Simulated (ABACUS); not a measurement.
## HfSeS under changes of volume

One of the cells (24.858 Å³/atom); the others are scaled copies at fixed shape and fractional positions:

```xyz
3
Lattice="3.7020 0.0000 0.0000 -1.8510 3.2061 0.0000 0.0000 0.0000 6.2832" Properties=species:S:1:pos:R:3 pbc="T T T"
Hf    0.0000    0.0000    6.2085
Se    0.0000    2.1374    1.5236
S     1.8510    1.0687    4.8342
```

The cell comes from a database or a generator and needn't be the stable form of this composition.

| Quantity | Value |
| --- | --- |
| Program | ABACUS 3.10.1 |
| Functional | PBE |
| Potentials or basis | PseudoDojo NC SR 0.4.1 PBE standard |
| Cutoff | 1184 eV |
| Density cutoff | 4735 eV |
| Basis | plane waves |
| k mesh | 8 × 8 × 5 |
| Occupations | fermi-dirac, width 0.05 eV |
| Spin | no spin polarisation |

```tsv
volume (Å³/atom)	energy over the lowest point (meV/atom)	pressure (GPa)	gap on the mesh (eV)	largest force (eV/Å)
23.367	?	?	?	?
23.864	25.58	5.7	0.75	0.842
24.361	11.09	3.6	0.79	0.571
24.858	2.76	1.8	0.82	0.316
25.355	0.00	0.0	0.85	0.099
25.853	2.28	-1.5	0.88	0.227
26.350	9.13	-2.9	0.91	0.422
```

Q: What does the run at 23.367 Å³/atom give?

A: Energy over the lowest point 46.87 meV/atom; pressure 8.0 GPa; gap on the mesh 0.71 eV; largest force 1.136 eV/Å.

Worked out: A Birch-Murnaghan fit of order 3 (a polynomial in V^(-2/3)) to the other rows has its minimum at 25.37 Å³/atom with B0 = V·E''(V) = 83 GPa and B' = 4.1 at fixed shape and positions, which overstates the stiffness. It gives 46.88 meV/atom at 23.367 Å³/atom, against the run's 46.87, and -dE/dV = 8.0 GPa, against 8.0. A straight line through the other rows of the gap, of slope 1.59 eV per unit of ln V, extrapolates to 0.72 eV, against the run's 0.71.

Energies are extrapolated to zero smearing.

Caveats: spin-orbit coupling is left out, which moves the levels of the heavy elements; an odd mesh through Γ misses points on the zone boundary, where band edges often lie; this functional lacks dispersion, which binds the layers, so the pressure and a relaxed spacing across them are unreliable; forces of over 1 eV/Å show positions far from the minimum, so gaps and moduli don't describe the material at rest (some runs).

Run times: 7 timed runs behind this (PBE equation of state; inputs of 3 atoms) needed 48 to 54 s of wall time each (median 50 s), on 4 MPI ranks of Intel Xeon Platinum 8259CL (Skylake/Cascade Lake). Launch command: `OMP_NUM_THREADS=1 mpirun -np 4 abacus > log`. The hosts were shared with other jobs.
